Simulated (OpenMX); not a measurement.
Here is an OpenMX 3.8.5 calculation.

VS2.dat

```
System.CurrrentDirectory             ./
System.Name                          VS2
DATA.PATH                            ./DFT_DATA13
level.of.stdout                      1
level.of.fileout                     0
Species.Number                       2
<Definition.of.Atomic.Species
  V   V6.0-s3p2d2            V_CA13
  S   S7.0-s2p2d1f1          S_CA13
Definition.of.Atomic.Species>

Atoms.Number                         3
Atoms.SpeciesAndCoordinates.Unit     FRAC
<Atoms.SpeciesAndCoordinates
    1  V     0.0000000000    0.0000000000    0.0000000000   7.500  5.500
    2  S     0.3333333333    0.6666666667    0.2393766700   3.000  3.000
    3  S     0.6666666667    0.3333333333    0.7606233300   3.000  3.000
Atoms.SpeciesAndCoordinates>

Atoms.UnitVectors.Unit               Ang
<Atoms.UnitVectors
     3.2696652275    0.0000000000    0.0000000000
    -1.6348326138    2.8316131489    0.0000000000
     0.0000000000    0.0000000000    5.9330717700
Atoms.UnitVectors>

scf.XcType                           LSDA-CA
scf.SpinPolarization                 on
scf.ElectronicTemperature            580.226
scf.energycutoff                     400.0
scf.maxIter                          160
scf.EigenvalueSolver                 band
scf.Kgrid                            9 9 5
scf.Mixing.Type                      rmm-diisk
scf.Init.Mixing.Weight               0.01
scf.Min.Mixing.Weight                0.001
scf.Max.Mixing.Weight                0.2
scf.Mixing.History                   40
scf.Mixing.StartPulay                15
scf.criterion                        1.0e-8
scf.stress.tensor                    on
MD.Type                              nomd
Band.dispersion                      on
Band.Nkpath                          9
<Band.kpath
   17   0.000000  0.000000  0.000000    0.500000  0.000000  0.000000  G M
   10   0.500000  0.000000  0.000000    0.333333  0.333333  0.000000  M K
   20   0.333333  0.333333  0.000000    0.000000  0.000000  0.000000  K G
    8   0.000000  0.000000  0.000000    0.000000  0.000000  0.500000  G A
   17   0.000000  0.000000  0.500000    0.500000  0.000000  0.500000  A L
   10   0.500000  0.000000  0.500000    0.333333  0.333333  0.500000  L H
   20   0.333333  0.333333  0.500000    0.000000  0.000000  0.500000  H A
    8   0.500000  0.000000  0.500000    0.500000  0.000000  0.000000  L M
    8   0.333333  0.333333  0.000000    0.333333  0.333333  0.500000  K H
Band.kpath>
```

Potentials or basis: OpenMX 2013 LDA set, V6.0-s3p2d2, S7.0-s2p2d1f1, grid cutoff 400 Ry.

Run with:

```sh
$ openmx VS2.dat -nt 1 > VS2.std
```

Predict the Mulliken charges.

V +0.50; S -0.25 e.

Predict the pressure.

-7.2 GPa.

Forces on the atoms (eV/Å):
```
V    0.000  0.000  0.000
S    0.000  0.003  0.034
S    0.000 -0.003 -0.034
```

Caveat: the basis of atomic orbitals isn't converged, which shifts pressures, moduli and gaps.

Timing: a run of the LDA band structure behind this (3 atoms in its input) took 4.3 min on one thread of Arm Neoverse V2. The host was shared with other jobs.
